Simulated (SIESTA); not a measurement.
SiO2:

```
CELL_PARAMETERS angstrom
5.06109 0.00000 0.00000
-2.53054 4.38303 0.00000
0.00000 0.00000 5.54050
ATOMIC_POSITIONS crystal
Si 0.50000 0.00000 0.00000
Si 0.50000 0.50000 0.33333
Si 0.00000 0.50000 0.66667
O 0.41726 0.20863 0.16667
O 0.20863 0.41726 0.50000
O 0.79137 0.20863 0.83333
O 0.58274 0.79137 0.16667
O 0.79137 0.58274 0.50000
O 0.20863 0.79137 0.83333
```

The cell comes from a database or a generator and needn't be the stable form of this composition.

| Property | Result |
| --- | --- |
| Program | SIESTA 5.4.2 |
| Task | relaxation of cell and atoms |
| Functional | PBE |
| Potentials or basis | SPMS 1.0 (PBE files) or PseudoDojo by element |
| Basis | DZP (energy shift 0.003 Ry) |
| Grid cutoff | 800 Ry |
| Energy shift | 0.003 Ry |
| k mesh | 5 × 5 × 4 |
| Occupations | fermi-dirac, width 0.05 eV |
| Spin | no spin polarisation |

At the start: pressure 7.3 GPa; volume 13.66 Å³/atom.

Where does the relaxation end?

Over 6 steps the energy falls by 16.6 meV/atom and the volume is 14.06 Å³/atom (+3.0 %); space group P6_222 (No. 180, to 0.05 Å).

The path:
| step | energy change (eV) | largest force (eV/Å) | pressure (GPa) | volume (Å³) |
| --- | --- | --- | --- | --- |
| 1 | 0.0000 | 0.5955 | 7.34 | 122.90 |
| 2 | -0.0433 | 0.4893 | 6.26 | 123.27 |
| 3 | -0.1432 | 0.0452 | 1.11 | 125.18 |
| 4 | -0.1438 | 0.0474 | 1.02 | 125.26 |
| 5 | -0.1493 | 0.0255 | -0.09 | 126.50 |
| 6 | -0.1495 | 0.0064 | -0.05 | 126.55 |

Final structure:
```
Si O
1.0
     5.11020    0.00002    0.00000
    -2.55508    4.42557    0.00000
     0.00000    0.00000    5.59589
Si O
3 6
Direct
  0.50000 0.00000 0.00000
  0.50000 0.50000 0.33333
  0.00000 0.50000 0.66667
  0.40832 0.20416 0.16667
  0.20416 0.40832 0.50000
  0.79584 0.20416 0.83333
  0.59168 0.79584 0.16667
  0.79584 0.59168 0.50000
  0.20416 0.79584 0.83333
```

Caveat: the basis of atomic orbitals isn't converged, which shifts pressures, moduli and gaps.

The PBE cell relaxation behind this (9 atoms in its input) took 5.4 min (wall time) on one thread of Intel Xeon 6975P-C (Granite Rapids). The host was shared, so the time is rough.
